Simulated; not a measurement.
# ThFe4P12: a single-point run

Wanted: field gradients for ThFe4P12.

Method: DFT, PBE, plane-wave PAW, default files, scalar-relativistic, computed with an electronic-structure code.

**1. Running it**

Contents of input.yaml:

```yaml
crystal:
  lattice:
    - [-3.89995, 3.89995, 3.89995]
    - [3.89995, -3.89995, 3.89995]
    - [3.89995, 3.89995, -3.89995]
  atoms:
    - { symbol: Xx, position: [0.0, 0.0, 0.0] }
    - { symbol: Fe, position: [0.5, 0.5, 0.5], spin: 3.0 }
    - { symbol: Fe, position: [0.0, 0.0, 0.5], spin: 3.0 }
    - { symbol: Fe, position: [0.5, 0.0, 0.0], spin: 3.0 }
    - { symbol: Fe, position: [0.0, 0.5, 0.0], spin: 3.0 }
    - { symbol: P, position: [0.50296, 0.15081, 0.35215] }
    - { symbol: P, position: [0.79866, 0.15081, 0.64785] }
    - { symbol: P, position: [0.49704, 0.84919, 0.64785] }
    - { symbol: P, position: [0.20134, 0.84919, 0.35215] }
    - { symbol: P, position: [0.35215, 0.50296, 0.15081] }
    - { symbol: P, position: [0.64785, 0.79866, 0.15081] }
    - { symbol: P, position: [0.64785, 0.49704, 0.84919] }
    - { symbol: P, position: [0.35215, 0.20134, 0.84919] }
    - { symbol: P, position: [0.15081, 0.35215, 0.50296] }
    - { symbol: P, position: [0.15081, 0.64785, 0.79866] }
    - { symbol: P, position: [0.84919, 0.64785, 0.49704] }
    - { symbol: P, position: [0.84919, 0.35215, 0.20134] }
magnetization:
  spin_polarized: true
kpoints:
  mp_grid: { grid: [6, 6, 6] }
scf:
  occupations: { method: fermi_dirac, width: 0.05 }
  max_iter: 50
hamiltonian:
  xc: pbe
  pseudopotentials: { kind: paw }
output:
  forces: true
  stress: true
  populations: true
  efg: { quadrupole_moments_barn: { Fe: 0.16 }, contact_densities: true }
```

Started as:

```sh
$ dft run input.yaml --threads 1 --pin off --max-ram 3072MiB --backend cpu --events-out ev --progress --plain --runs-dir out
```

Output:

```text
Error: YAML parse error: error: line 7 column 17: `Xx` is not an element symbol (H … Og, case-exact)
 --> <input>:7:17
  |
5 |     - [3.89995, 3.89995, -3.89995]
6 |   atoms:
7 |     - { symbol: Xx, position: [0.0, 0.0, 0.0] }
  |                 ^ `Xx` is not an element symbol (H … Og, case-exact)
8 |     - { symbol: Fe, position: [0.5, 0.5, 0.5], spin: 3.0 }
9 |     - { symbol: Fe, position: [0.0, 0.0, 0.5], spin: 3.0 }
  |
```

Run time: 0.01 s. Hardware: 1 thread of Arm Neoverse V2, shared host; peak memory 0.07 GiB.

**2. Reading the log**

Nothing was computed: the input was turned down at the start. The line that matters: «line 7 column 17: `Xx` is not an element symbol (H … Og, case-exact)»

An atom's symbol is no element symbol as the program reads them.

What to do: mend the symbol.

**3. The mended run**

Besides the cure, the input differs in scf.max_iter.

Changes to input.yaml since step 1:

```diff
@@ -6,3 +6,3 @@
   atoms:
-    - { symbol: Xx, position: [0.0, 0.0, 0.0] }
+    - { symbol: Th, position: [0.0, 0.0, 0.0] }
     - { symbol: Fe, position: [0.5, 0.5, 0.5], spin: 3.0 }
@@ -29,3 +29,2 @@
   occupations: { method: fermi_dirac, width: 0.05 }
-  max_iter: 50
 hamiltonian:
```

Started as:

```sh
$ dft run input.yaml --threads 1 --pin off --max-ram 3072MiB --backend cpu --events-out ev --progress --plain --runs-dir out
```

From the output:

```text
[...]
Basis set: ecut = 420 eV, 4585 PW (Γ), exchange–correlation on 96×96×96 points (8 copies of the dense FFT grid, shifted against one another)
[...]
Magnetic group: BNS 204.30 (UNI 1532), of the structure as read, at distance tolerance 6.2e-5 Å
k-points: 18 of 216
[...]
SCF iter   1: F=—  HF=-40240.485964 eV  |F-HF|=—  |Δ(HF+E_count)|=         —  Δρ=1.67e-1 (↑1.67e-1 ↓9.14e-2)  dr2=2.04e1  dr2_m=3.41e1  M=0.008 μB ∫|m|=2.979 μB  β_m=0.30  ethr=3.10e-3  ⟨swp⟩=6.8  Hψ=13621  notcnv=0  defer=4
[...]
preconditioner: auto → Resta (q_TF=auto, 2.487 Å⁻¹)  ε∞=8.9  [insulator: Δε(μ)=0.334 eV  Ē_g=8.648 eV  σ=0.050 eV  W_gap=0.75  n_scr=54 (ndim 8)  ℏωp=24.3 eV  f_vac=0.000  D(μ)=0.10/eV (n_scr^D=0)  ε∞_Penn≈8.9]
[...]
SCF iter   2: F=—  HF=-40231.382994 eV  |F-HF|=—  |Δ(HF+E_count)|=    9.10e0  Δρ=9.97e-2 (↑9.06e-2 ↓9.97e-2)  dr2=7.48e0  dr2_m=1.88e1  M=0.001 μB ∫|m|=2.278 μB  β_m=0.55  ethr=3.10e-3  ⟨swp⟩=2.6  Hψ=6119  notcnv=0  defer=429
[...]
SCF iter  11: F=—  HF=-40235.470876 eV  |F-HF|=—  |Δ(HF+E_count)|=   3.16e-7  Δρ=2.34e-6 (↑1.90e-6 ↓2.34e-6)  dr2=4.69e-8  dr2_m=1.20e-10  M=-0.000 μB ∫|m|=0.000 μB  β_m=1.00  ethr=2.15e-9  ⟨swp⟩=2.0  Hψ=5147  notcnv=0  defer=399
SCF iter  12: F=-40235.470876 eV  HF=-40235.470876 eV  |F-HF|=1.02e-8  |Δ(HF+E_count)|=   2.45e-9  Δρ=1.00e-6 (↑1.00e-6 ↓1.00e-6)  dr2=1.09e-8  dr2_m=5.40e-13  M=0.000 μB ∫|m|=0.000 μB  ethr=3.45e-11  ⟨swp⟩=10.4  Hψ=15152  notcnv=0
[...]
SCF converged after 12 iterations
Magnetization: 0.0000 μB (68.0000 up, 68.0000 down)
[...]
Free energy (F): -40235.470876 eV
[...]
E sigma→0 (E₀):  -40235.470803 eV
[...]
Fermi energy:    13.901193 eV
[...]
  P = ⅓ Tr σ = 0.3710 GPa (3.710 kbar)
[...]
```

Run time: 90 s. Hardware: 1 thread of Arm Neoverse V2, shared host; peak memory 1.1 GiB.

The printed gradients, by site:

| site | atoms | first shell | V_zz (10²¹ V/m²) | η | C_Q (MHz) |
| --- | --- | --- | --- | --- | --- |
| Th | 1 | 12 P at 2.99 Å | 0.00 | – | – |
| Fe | 2, 3, 4, 5 | 6 P at 2.24 Å | 0.81 | 0.00 | – |
| P | 6, 7, 8, 9, … | 2 Fe at 2.24 Å, 2 P at 2.31–2.35 Å; also 1 Th at 2.99 Å | -5.60 | 0.49 | – |

V_zz is the principal component of the electric field gradient with the largest magnitude, η = (V_xx − V_yy)/V_zz and C_Q = eQV_zz/h. Quadrupole moments are those of Pyykkö's year-2017 table. A dash under C_Q marks elements without a common quadrupolar isotope.

**4. What came out**

| quantity | value |
| --- | --- |
| first try | refused |
| cause | no such element symbol |
| second try | converged, 12 SCF cycles |
| energy (zero set by the potentials) | -40235.4709 eV |
| pressure | 0.37 GPa |
| gap on the mesh | 0.49 eV |
| largest force | 0.242 eV/Å |
| largest V_zz in size | 5.60 × 10²¹ V/m² at P |

**Reading.** The mended input goes through in 12 SCF cycles. The largest force in the second run is 0.242 eV/Å, so the atoms are not at their relaxed places.
